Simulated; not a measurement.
**GdCu (Pm-3m): spin–orbit coupling in one pass over the collinear state, moments along [001]**

The calculation used an electronic-structure code, DFT, PBE, all-electron LAPW, Dirac equation with spin-orbit coupling.

Command: `dft run input.yaml --threads 4 --pin off --max-ram 7168MiB --backend cpu --events-out ev --progress --plain --runs-dir out`

The folder start holds the state saved by an earlier run of the same cell (collinear, scalar-relativistic); this run solves the spinor bands once in its potential and doesn't iterate.

```yaml
crystal:
  lattice:
    - [3.502, 0.0, 0.0]
    - [0.0, 3.502, 0.0]
    - [0.0, 0.0, 3.502]
  atoms:
    - { symbol: Gd, position: [0.5, 0.5, 0.5], spin: 7.0, spin_axis: [0.0, 0.0, 1.0] }
    - { symbol: Cu, position: [0.0, 0.0, 0.0] }
magnetization:
  noncollinear: true
  spin_orbit: true
kpoints:
  mp_grid: { grid: [8, 8, 8] }
scf:
  occupations: { method: fermi_dirac, width: 0.05 }
hamiltonian:
  xc: pbe
  pseudopotentials: { kind: all_electron, lapw: { basis_error: 0.00025 } }
output:
  eigenvalues: false
  hubbard: { sites: [{ species: Gd, l: f }, { species: Cu, l: d }] }
checkpoint:
  read: start
  post_process_only: true
```

Output:

```
Warning: checkpoint.read: spin treatment differs: saved collinear, current noncollinear; the saved charge density seeds this run and the saved magnetisation is carried along the axis that this deck's starting moments share; the saved density holds an absolute magnetisation of 7.5e0 μB; saved orbitals and DFT+U occupations are not carried
Warning: checkpoint.read: magnetization.spin_orbit differs: this deck has the coupling, and the saved state was converged under scalar relativity for Gd, Cu (and on the j-weighted average for any other species). The pass solves this deck's Hamiltonian once at the saved density, which is not self-consistent under the coupling. Its levels lack that density's response to the spin–orbit term and to th …
settings of this run that can trade accuracy for cost: output.eigenvalues: false. Do not mix this run's numbers with those of runs without the same settings; the input reference describes each key
Gd: projections on atomic orbitals take those of the free atom 1s2 2s2 2p6 3s2 3p6 3d10 4s2 4p6 4d10 4f7 5s2 5p6 5d1 6s2, of charge +0.00 (hamiltonian.pseudopotentials.projection_atoms)
Cu: projections on atomic orbitals take those of the free atom 1s2 2s2 2p6 3s2 3p6 3d10 4s1, of charge +0.00 (hamiltonian.pseudopotentials.projection_atoms)
LAPW: plane waves up to 8.103 Å⁻¹, error target 2.5e-4 eV per atom; Dirac's equation on spinors; Cu in spheres of 1.459 Å, 19 of its electrons in bands; Gd in spheres of 1.574 Å, 34 of its electrons in bands (how accurate: hamiltonian.pseudopotentials.lapw.basis_error, Limitations)
band count auto-derived: 66 (N_el = 53.0; filled up to band 53; 64 by the electrons, moments and atoms)
Engine: dft
Pseudopotentials: kind: all_electron
Pseudopotential: Gd, LAPW, valence charge 34, lapw/all_electron/dirac/gaussian/Gd, Dirac's equation, gaussian nucleus
Pseudopotential: Cu, LAPW, valence charge 19, lapw/all_electron/dirac/gaussian/Cu, Dirac's equation, gaussian nucleus
Functional definition: PBE
  parameter kappa = 0.804
  parameter beta = 0.06672455060314922
  exchange = pbe_x(kappa = kappa, mu = beta*pi^2/3)
  correlation = pbe_c(beta = beta)
Crystal: 2 atoms, lattice volume = 42.949 Å³
Basis set: ecut = 250.12801063527434 eV, 389 PW (Γ), exchange–correlation at level 2
Bands: 66, of which v1, the nominal top of the filled ones, is band 53 counted from 1 (52 counted from 0)
Symmetry: 8 space group operations + 8 with time reversal
Magnetic group: BNS 123.345 (UNI 1005), of the structure as read, at distance tolerance 3.5e-5 Å
k-points: 75 of 512 (time reversal used)
[...]
NSCF: frozen V_eff on 75 k-points
the basis was enlarged: its passes take 24.1 MiB over the memory plan, 4 of 4 planned eigensolver slots
SCF 1: post-processed at a frozen density that is not taken as self-consistent under this run
WARN: this state was not checked for a lower one beside it: the run's test of it (scf.lower_state_search) could not run behind this SCF: none is made under non-collinear spin (noncollinear)
post-processed at a frozen density that is not taken as self-consistent under this run (a non-self-consistent diagonalisation pass)
Frozen density: not held to its close: it was read across a difference from the run that saved it, as the warnings at the start of the run say
Magnetization: |M| = 7.0783 μB,  M = (+0.0000, -0.0000, +7.0783) μB
Absolute magnetization: 7.0936 μB (∫|m|)
  site 0: m = (+0.0000, +0.0000, +6.9853) μB, |m| = 6.9853 μB  (R = 1.57 Å)
  site 1: m = (+0.0000, +0.0000, +0.0163) μB, |m| = 0.0163 μB  (R = 1.46 Å)
Free energy (F): not given: this pass's two estimates of its total disagree by 1.367e-1 eV and its dr2_mag is 5.133e-4 eV, 1.373e-1 eV together, over the energy gate of 1.000e-4 eV (scf.convergence.dr2_threshold). Run an SCF of this deck for it, without checkpoint.post_process_only or, of a chain, under workflow.steps: [scf]
Harris-Foulkes:  -351974.609646 eV
Entropy (-TS):   -0.013717 eV (-6.859 meV/atom)
Fermi energy:    15.634622 eV
--- Occupation matrices: 2 shells (Löwdin-built; ε = 2.00e-2, provisional) ---
  Gd0 f_4F: site group Oh (m-3m)
  Gd0 f_4F spinor Tr n = 7.1374  λ = 0.008 0.009 0.010 0.012 0.032 0.035 0.040 0.998 0.999 0.999 0.999 0.999 0.999 0.999  [4× z3 0.25 (T1u 0.70) G3/2u(0.48) | 3× z(x2-y2) 0.30 (T2u 0.90) G3/2u(0.67) | 7× x(x2-3y2) 0.14 (T1u 0.43) G3/2u(0.58)]
  Cu1 d_3D: site group Oh (m-3m)
  Cu1 d_3D spinor Tr n = 9.6795  λ = 0.962 0.962 0.965 0.966 0.966 0.967 0.972 0.973 0.973 0.974  [10× z2 0.20 (T2g 0.60) G3/2g(0.80)]
  Tr n, λ and their labels are of the run-group-symmetrised matrices; stabiliser: 16 of 96 elements of G0×{1,Θ} (closed), max defect 3.7e-15 at τ = 4.2e-3
settings of this run that can trade accuracy for cost: output.eigenvalues: false. Do not mix this run's numbers with those of runs without the same settings; the input reference describes each key
```

Site moments (μB): Gd1 (0.00, 0.00, 6.99); Cu2 (0.00, 0.00, 0.02). Cell moment 7.08 μB.

Without U a semilocal functional puts the f levels too near the Fermi level, which can change moments and the order of magnetic states; site and cell moments are spin moments. In at least one run the program's final test of stability wasn't made or came to no verdict. With open f shells a run can end in a state that isn't the lowest. The magnetic state is the one that this cell and start allow. It needn't be the compound's measured order, which may need a larger cell or be absent.

It took 17 s on 4 threads of Intel(R) Xeon(R) Platinum 8223CL CPU @ 3.00GHz (Skylake/Cascade Lake) (shared host), peak memory 1.1 GiB.
